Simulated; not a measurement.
Cs₂O: frozen-core PAW against all-electron methods

```yaml
crystal:
  lattice:
    - [2.08544, 1.20403, 6.33000]
    - [-2.08544, 1.20403, 6.33000]
    - [0.00000, -2.40806, 6.33000]
  atoms:
    - { symbol: Cs, position: [0.25600, 0.25600, 0.25600] }
    - { symbol: Cs, position: [0.74400, 0.74400, 0.74400] }
    - { symbol: O, position: [0.00000, 0.00000, 0.00000] }
```

Atoms are numbered in the order listed.

The conventional cell has a = 4.171 Å, b = 4.171 Å, c = 18.990 Å, α = 90.00°, β = 90.00°, γ = 120.00°. Around Cs (atom 1) lie 3 O at 2.82 Å. Around O (atom 3) lie 6 Cs at 2.82 Å.

The cell is COD entry 9009127, as deposited and not checked against the literature; nothing was relaxed. The listed cell was then made from it by scaling, straining or moving an atom.

No spin–orbit coupling, which matters for the heavy atoms here.

Levels of theory: DFT, LDA, PAW with the program's default frozen-core files, scalar-relativistic; DFT, LDA, all-electron LAPW, scalar-relativistic.

For PAW: a Γ-centred 8×8×8 k mesh, Fermi–Dirac smearing of 0.03 eV, cutoff 420 eV, no spin polarisation; the PAW files were made with PBE, and the program remakes their frozen cores for this functional. LAPW targets a basis error of 1 meV/atom. The runs share mesh, smearing and spin set-up. Plane-wave (PAW) pressures include the program's estimate of the Pulay term.

Stress and pressure are positive in compression.

The change that made this cell: equal xx and yy strain of -2 %.

PAW results:

```tsv
quantity	PAW
pressure (GPa)	-1.35
stress xx (GPa)	-1.60
stress zz (GPa)	-0.85
force on Cs1, z (eV/Å)	0.124
band gap (eV)	1.066
```

(1) What does all-electron LAPW give for the same quantities?

Answers

(1) 
| quantity | LAPW |
| --- | --- |
| pressure (GPa) | -1.34 |
| stress xx (GPa) | -1.59 |
| stress zz (GPa) | -0.84 |
| force on Cs1, z (eV/Å) | 0.122 |
| band gap (eV) | 1.069 |

Cost: of two timed runs behind this (inputs of 3 atoms), the shorter took 9.1 s of wall time and the longer 59 s, on one thread of Arm Neoverse V1. Launch command: `dft run input.yaml --threads 1 --pin off --max-ram 4096MiB --backend cpu --events-out ev --progress --plain --runs-dir out`. The hosts were shared, so the times are rough. The program was a development build.
